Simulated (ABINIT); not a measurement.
NbB2, 3 atoms in the cell. It takes space group P6/mmm (No. 191, hexagonal). The conventional cell has a = 3.086 Å, b = 3.086 Å, c = 3.306 Å, α = 90.00°, β = 90.00°, γ = 120.00°. Around Nb (site symmetry 6/mmm) lie 12 B at 2.43 Å. B (site symmetry -6m2) is surrounded by 3 B at 1.78 Å. 

```yaml
Program: ABINIT 10.8.3 (patched build)
Task: band structure
Functional: LDA
Potentials_or_basis: JTH PAW LDA v2.0
Cutoff: 408 eV
k_mesh: 10 × 10 × 8
Occupations: fermi-dirac, width 0.05 eV
Spin: spin-orbit coupling, no magnetisation
Fine-grid_cutoff: 816.342 eV
```

Potentials or basis: JTH PAW LDA v2.0.

Run with:

```sh
$ abinit run.abi > log 2>&1
```

Hardware: 1 thread of Arm Neoverse V2, with other jobs on the host.

Task: Estimate the wall time of this run.

Result: Run time: 110 s on 1 thread of Arm Neoverse V2 (shared host), peak memory 0.14 GiB. Counts: scf iterations 10, mpi ranks 1, k points 82, bands 28, plane waves 521.
